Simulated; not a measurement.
**C: a faulty run and its cure**

Someone meant to compute C with PBE, plane waves and PAW and wrote this input.

```yaml
crystal:
  lattice:
    - [1.22804797, -2.12706182, 0.0]
    - [1.22804797, 2.12706182, 0.0]
    - [0.0, 0.0, 7.17326776]
  atoms:
    - { symbol: C, position: [0.08337946, 0.91662054, 0.7531376] }
    - { symbol: C, position: [0.58337946, 0.41662054, 0.2468624] }
    - { symbol: C, position: [0.91662054, 0.08337946, 0.2468624] }
    - { symbol: C, position: [0.41662054, 0.58337946, 0.7531376] }
basis:
  ecutwfc: 420
kpoints:
  mp_grid: { grid: [18, 18, 6] }
hamiltonian:
  xc: pbe
  hubbard: { sites: [{ species: C, l: d, u_eff: 4.0 }] }
scf:
  occupations: { method: gaussian, width: 0.1 }
output:
  forces: true
  stress: true
  eigenvalues: true
```

Command:

```bash
dft run input.yaml --threads 1 --pin off --max-ram 2560MiB --backend cpu --events-out ev --progress --plain --runs-dir out
```

The program printed:

```text
Error: inconsistent input (hamiltonian.hubbard.sites[].l, hamiltonian.hubbard.sites[].shell): the file of C doesn't list 3d, and it can't be added: PBE doesn't bind the shell 3d of the free atom, whose level lies at +0.72 eV. Type an atom or ion with it (hamiltonian.pseudopotentials.projection_atoms), take another file or name another shell
```

**Question.** What is the cause?
A. A Hubbard U on a shell that the atom lacks
B. A cutoff far under the potentials' need
C. An atom listed twice
D. A total moment locked at a wrong value
E. A charge on a gapped cell under fixed occupations

**Answer.** A. The term needs an orbital to project on. The cure is the entry removed.

The change to the input:

```diff
 hamiltonian:
-  hubbard: { sites: [{ species: C, l: d, u_eff: 4.0 }] }
```

Result of the mended run: a largest force of 0.026 eV/Å, a gap on the mesh of 0.02 eV.

The mended run took 9.6 s on 1 thread of Intel(R) Xeon(R) Platinum 8259CL CPU @ 2.50GHz (Skylake/Cascade Lake), with other jobs on the host, peak memory 0.46 GiB.

This form isn't the element's structure at ambient conditions.